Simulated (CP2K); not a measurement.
## MnO under changes of volume

One of the cells (10.999 Å³/atom); the others are scaled copies at fixed shape and fractional positions:

```
CELL_PARAMETERS angstrom
3.14508 0.00000 0.00000
1.57254 2.72372 0.00000
1.57254 0.90791 2.56795
ATOMIC_POSITIONS crystal
Mn 0.00000 0.00000 0.00000
O 0.50000 0.50000 0.50000
```

The cell is a database's computed one.

```yaml
Program: CP2K 2026.2
Functional: PBEsol
Potentials_or_basis: GTH_POTENTIALS Mn GTH-PBE-q15; POTENTIAL_UZH O GTH-PBE-q6; TZVP-MOLOPT-SR-GTH, TZVP-MOLOPT-PBE-GTH basis
Density_cutoff: 8163 eV
k_mesh: 10 × 10 × 10
Occupations: fermi-dirac, width 0.1 eV
Spin: collinear spin, ferromagnetic start
Starting_moments: "[4.0, 0.0] μB"
```

| volume (Å³/atom) | energy over the lowest point (meV/atom) | pressure (GPa) | moment (μB per cell) |
| --- | --- | --- | --- |
| 10.339 | 1.67 | 1.9 | 4.67 |
| 10.559 | 0.00 | -0.5 | 4.73 |
| 10.779 | 0.81 | -2.9 | 4.78 |
| 10.999 | ? | ? | ? |
| 11.219 | 14.20 | -7.4 | 4.85 |
| 11.439 | 25.11 | -9.2 | 4.88 |
| 11.659 | 38.40 | -11.0 | 4.91 |

Problem. What does the run at 10.999 Å³/atom give?

Solution. Energy over the lowest point 5.89 meV/atom; pressure -5.2 GPa; moment 4.81 μB per cell.

Worked out: A Birch-Murnaghan fit of order 3 (a polynomial in V^(-2/3)) to the other rows has its minimum at 10.57 Å³/atom with B0 = V·E''(V) = 129 GPa and B' = 3.4. It gives 6.11 meV/atom at 10.999 Å³/atom, against the run's 5.89, and -dE/dV = -4.8 GPa, against -5.2. A parabola through the other rows of the moment, of slope 0.177 μB per Å³/atom there, gives 4.82 μB, against the run's 4.81.

Energies are extrapolated to zero smearing.

Caveats: the potentials were made for another functional, which shifts forces and pressure; the basis of atomic orbitals isn't converged, which shifts pressures, moduli and gaps; a cell with one magnetic atom can't hold antiferromagnetic order, which such compounds often take.

Timing: 7 timed runs behind this (PBEsol single point; inputs of 2 atoms) needed 93 s to 3.4 min of wall time each (median 1.9 min), on one thread of Intel Xeon Platinum 8488C (Sapphire Rapids). Launch command: `OMP_NUM_THREADS=1 cp2k.psmp -i mno_eos.inp -o mno_eos.out`. The hosts were shared with other jobs, which can slow a run.
